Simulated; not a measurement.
The system is SiO2.

```xyz
12
Lattice="8.2771 0.0000 0.0000 0.0000 4.4043 2.4810 0.0000 -4.4043 2.4810" Properties=species:S:1:pos:R:3 pbc="T T T"
Si    0.5187    1.4465    2.4589
Si    4.6573   -1.4465    2.4589
Si    3.6198    1.4465    2.4589
Si    7.7583   -1.4465    2.4589
O     7.9185    1.9088    3.7283
O     4.1385    0.0000    1.9679
O     0.3586   -1.9088    3.7283
O     6.2078   -1.3758    2.8908
O     3.7800   -1.9088    3.7283
O     2.0693    1.3758    2.8908
O     4.4971    1.9088    3.7283
O     0.0000    0.0000    1.9679
```

The cell comes from a database or a generator and needn't be the stable form of this composition.

- Program: an electronic-structure code
- Task: relaxation of cell and atoms
- Functional: PBEsol
- Dispersion: D3(BJ)
- Potentials or basis: built-in PAW
- Cutoff: 420 eV (not typed: the program's choice for these potentials)
- k mesh: 4 × 6 × 6
- Occupations: fermi-dirac, width 0.05 eV
- Spin: no spin polarisation

At the start: volume 15.07 Å³/atom.

Where does the relaxation end?

It ends after 9 steps and the volume is 14.67 Å³/atom (-2.7 %); space group Ama2 (No. 40, to 0.05 Å).

The path:
```tsv
step	energy change (eV)	largest force (eV/Å)	volume (Å³)
1	0.0000	0.1486	180.89
2	-0.0032	0.1108	181.28
3	-0.0078	0.0419	181.57
4	-0.0263	0.0218	178.98
5	-0.0354	0.0059	177.15
6	-0.0239	0.0059	177.15
7	-0.0292	0.0626	175.63
8	-0.0285	0.0013	176.01
9	-0.0248	0.0012	176.01
```

Final structure:
```yaml
crystal:
  lattice:
    - [8.23277, 0.00000, 0.00000]
    - [0.00000, 4.35959, 2.45198]
    - [0.00000, -4.35959, 2.45198]
  atoms:
    - { symbol: Si, position: [0.06283, 0.65925, 0.33163] }
    - { symbol: Si, position: [0.56283, 0.33163, 0.65925] }
    - { symbol: Si, position: [0.43717, 0.65925, 0.33163] }
    - { symbol: Si, position: [0.93717, 0.33163, 0.65925] }
    - { symbol: O, position: [0.95127, 0.96453, 0.54350] }
    - { symbol: O, position: [0.50000, 0.38003, 0.38003] }
    - { symbol: O, position: [0.04873, 0.54350, 0.96453] }
    - { symbol: O, position: [0.75000, 0.44011, 0.74800] }
    - { symbol: O, position: [0.45127, 0.54350, 0.96453] }
    - { symbol: O, position: [0.25000, 0.74800, 0.44011] }
    - { symbol: O, position: [0.54873, 0.96453, 0.54350] }
    - { symbol: O, position: [0.00000, 0.38003, 0.38003] }
```

Caveat: the plane-wave basis is chosen anew once the cell has moved, so the energies of steps on either side of that aren't comparable; the pressure holds a Pulay correction of +0.6 GPa for the finite cutoff; the PAW data sets come from PBE, with cores solved anew for the run's functional, which leaves a small shift of forces and pressure.

Run time: the PBEsol+D3(BJ) cell relaxation behind this (12 atoms in its input) needed 91 s (wall time) on 4 threads of Arm Neoverse V1, with a peak memory of 0.62 GiB. The command was `dft run input.yaml --threads 4 --pin off --max-ram 11264MiB --backend cpu --events-out ev --progress --plain --runs-dir out`. The host was shared, so the time is rough. The program was a development build.
